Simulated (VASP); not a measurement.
Here is a VASP 6.6.1 calculation.

INCAR

```
SYSTEM = ScF3
PREC     = Accurate       ! precision mode
ENCUT    = 600            ! plane-wave cutoff, eV
EDIFF    = 1E-6           ! SCF threshold, eV
ISMEAR   = 0              ! smearing method
SIGMA    = 0.03           ! smearing width, eV
LREAL    = .False.        ! projectors in reciprocal space
LASPH    = .True.         ! aspherical terms in the spheres
NELM     = 80             ! most SCF steps
ALGO     = Normal         ! electronic algorithm
ISIF     = 3              ! what is computed and relaxed
LWAVE    = .False.        ! write WAVECAR
LCHARG   = .False.        ! write CHGCAR
GGA      = PE             ! functional
IVDW     = 12             ! dispersion correction
IBRION   = 2              ! ionic algorithm
NSW      = 90             ! ionic steps
EDIFFG   = -0.01          ! ionic threshold
```

File KPOINTS:

```
Automatic mesh
0
Gamma
  8 8 8
  0 0 0
```

The input POSCAR:

```
ScF3
1.0
    4.0124500000      0.0000000000      0.0000000000
    0.0000000000      4.0124500000      0.0000000000
    0.0000000000      0.0000000000      4.0124500000
Sc F
1 3
Direct
    0.0000000000      0.0000000000      0.0000000000
    0.5000000000      0.0000000000      0.0000000000
    0.0000000000      0.5000000000      0.0000000000
    0.0000000000      0.0000000000      0.5000000000
```

Potentials or basis: VASP PAW PBE potentials, release 64 (Sc_sv, F).

Run with:

```sh
$ cat potpaw_PBE.64/Sc_sv/POTCAR potpaw_PBE.64/F/POTCAR > POTCAR
$ mpirun -np 1 vasp_std > vasp.out
```

(1) Predict the relaxed cell.

(2) Predict the space group after relaxing (to 0.05 Å).

## Answers

(1) a = 4.054 Å, b = 4.054 Å, c = 4.054 Å, α = 90.00°, β = 90.00°, γ = 90.00°.

(2) Pm-3m (No. 221).

The PBE+D3(BJ) cell relaxation behind this (4 atoms in its input) took 46 s of wall time on one MPI rank of Intel Xeon Platinum 8488C (Sapphire Rapids). The host was shared with other jobs, which can slow a run.
